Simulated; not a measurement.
**HfTe2 under changes of volume**

One of the cells (32.358 Å³/atom); the others are scaled copies at fixed shape and fractional positions:

```
Hf Te
1.0
     3.99240    0.00000    0.00000
    -1.99620    3.45752    0.00000
     0.00000    0.00000    7.03236
Hf Te
1 2
Cartesian
  0.0000 0.0000 0.0000
  1.9962 1.1525 5.2933
  0.0000 2.3050 1.7391
```

The cell is a database's computed one.

```yaml
Program: an electronic-structure code
Functional: BLYP
Dispersion: D4
Potentials_or_basis: built-in PAW
Cutoff: "420 eV (not typed: the program's choice for these potentials)"
k_mesh: 8 × 8 × 4
Occupations: fermi-dirac, width 0.05 eV
Spin: no spin polarisation
```

| volume (Å³/atom) | energy over the lowest point (meV/atom) | pressure (GPa) | largest force (eV/Å) |
| --- | --- | --- | --- |
| 30.416 | 29.95 | 4.7 | 1.085 |
| 31.063 | 14.04 | 3.2 | 0.832 |
| 31.711 | 4.26 | 1.7 | 0.596 |
| 32.358 | 0.00 | 0.4 | 0.376 |
| 33.005 | 0.70 | -0.7 | 0.169 |
| 33.652 | ? | ? | ? |
| 34.299 | 14.98 | -2.7 | 0.205 |

Q: What does the run at 33.652 Å³/atom give?

A: Energy over the lowest point 5.85 meV/atom; pressure -1.8 GPa; largest force 0.024 eV/Å.

Worked out: A Birch-Murnaghan fit of order 3 (a polynomial in V^(-2/3)) to the other rows has its minimum at 32.58 Å³/atom with B0 = V·E''(V) = 59 GPa and B' = 4.4 at fixed shape and positions, which overstates the stiffness. It gives 5.84 meV/atom at 33.652 Å³/atom, against the run's 5.85, and -dE/dV = -1.8 GPa, against -1.8.

Energies are extrapolated to zero smearing.

Caveats: the PAW data sets come from PBE, with cores solved anew for the run's functional, which leaves a small shift of forces and pressure; forces of over 1 eV/Å show positions far from the minimum, so gaps and moduli don't describe the material at rest (some runs).

Cost: 7 timed runs behind this (BLYP+D4 single point; inputs of 3 atoms) took 2.6 to 3.4 s of wall time each (median 2.7 s), on 2 threads of Intel Xeon at 2.8 GHz (Skylake/Cascade Lake). Launch command: `dft run input.yaml --threads 2 --pin off --max-ram 5120MiB --backend cpu --events-out ev --progress --plain --runs-dir out`. The hosts were shared with other jobs. The program was a development build.
